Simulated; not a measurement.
SrAs2Ru2:

```
CELL_PARAMETERS angstrom
-2.08740 2.08740 5.70048
2.08740 -2.08740 5.70048
2.08740 2.08740 -5.70048
ATOMIC_POSITIONS crystal
Ru 0.75000 0.25000 0.50000
Ru 0.25000 0.75000 0.50000
Sr 0.00000 0.00000 0.00000
As 0.35678 0.35678 0.00000
As 0.64322 0.64322 0.00000
```

The cell is a database's computed one.

| Item | Value |
| --- | --- |
| Program | unnamed code |
| Task | relaxation of cell and atoms |
| Functional | PBE |
| Dispersion | D3(BJ) |
| Potentials or basis | built-in PAW |
| Cutoff | 420 eV (not typed: the program's choice for these potentials) |
| k mesh | 9 × 9 × 9 |
| Occupations | fermi-dirac, width 0.05 eV |
| Spin | no spin polarisation |

At the start: volume 19.87 Å³/atom.

Where does the relaxation end?

It ends after 8 steps and the volume is 18.93 Å³/atom (-4.7 %); space group I4/mmm (No. 139, to 0.05 Å).

Step by step:
```
step  energy change (eV)  largest force (eV/Å)  volume (Å³)
   1              0.0000                0.3610        99.35
   2             -0.0340                0.2643        93.98
   3             -0.0520                0.0747        95.44
   4             -0.0552                0.0014        95.17
   5             -0.0561                0.0152        94.75
   6             -0.0561                0.0101        94.74
   7             -0.0561                0.0001        94.67
   8             -0.0552                0.0000        94.67
```

Final structure:
```
Ru Sr As
1.0
    -2.09306    2.09306    5.40230
     2.09306   -2.09306    5.40230
     2.09306    2.09306   -5.40230
Ru Sr As
2 1 2
Direct
  0.75000 0.25000 0.50000
  0.25000 0.75000 0.50000
  0.00000 0.00000 0.00000
  0.36295 0.36295 0.00000
  0.63705 0.63705 0.00000
```

Caveat: the plane-wave basis is chosen anew once the cell has moved, so the energies of steps on either side of that aren't comparable; pairwise dispersion overbinds metals, which lowers pressure and volume.

Cost: the PBE+D3(BJ) cell relaxation behind this (5 atoms in its input) took 65 s (wall time) on 2 threads of Intel Xeon Platinum 8259CL (Skylake/Cascade Lake), with a peak memory of 0.69 GiB. Command: `dft run input.yaml --threads 2 --pin off --max-ram 5632MiB --backend cpu --events-out ev --progress --plain --runs-dir out`. The host was shared, and the program was a development build.
